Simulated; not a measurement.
# InPt3 (Yixunite) under changes of volume

One of the cells (15.856 Å³/atom); the others are scaled copies at fixed shape and fractional positions:

```xyz
4
Lattice="3.9880 0.0000 0.0000 0.0000 3.9880 0.0000 0.0000 0.0000 3.9880" Properties=species:S:1:pos:R:3 pbc="T T T"
Pt    1.9940    0.0000    1.9940
Pt    0.0000    1.9940    1.9940
Pt    1.9940    1.9940    0.0000
In    0.0000    0.0000    0.0000
```

```yaml
Program: an electronic-structure code
Functional: PBEsol
Potentials_or_basis: built-in PAW
Cutoff: "420 eV (not typed: the program's choice for these potentials)"
k_mesh: 7 × 7 × 7
Occupations: fermi-dirac, width 0.05 eV
Spin: no spin polarisation
```

```tsv
volume (Å³/atom)	energy over the lowest point (meV/atom)	pressure (GPa)
14.905	?	?
15.222	23.50	11.5
15.539	6.50	5.9
15.856	0.00	0.9
16.174	2.74	-3.5
16.491	13.63	-7.4
16.808	31.70	-10.8
```

Question: What does the run at 14.905 Å³/atom give?

Answer: Energy over the lowest point 52.37 meV/atom; pressure 17.9 GPa.

Worked out: A Birch-Murnaghan fit of order 3 (a polynomial in V^(-2/3)) to the other rows has its minimum at 15.92 Å³/atom with B0 = V·E''(V) = 229 GPa and B' = 5.3. It gives 52.38 meV/atom at 14.905 Å³/atom, against the run's 52.37, and -dE/dV = 17.9 GPa, against 17.9.

Energies are extrapolated to zero smearing.

Caveats: the PAW data sets come from PBE, with cores solved anew for the run's functional, which leaves a small shift of forces and pressure.

Timing: 7 timed runs behind this (PBEsol single point; inputs of 4 atoms) took 1.9 to 2.7 s of wall time each (median 2 s), on one thread of Intel Xeon at 2.3 GHz. Launch command: `dft run input.yaml --threads 1 --pin off --max-ram 3584MiB --backend cpu --events-out ev --progress --plain --runs-dir out`. The hosts were shared, and the program was a development build.
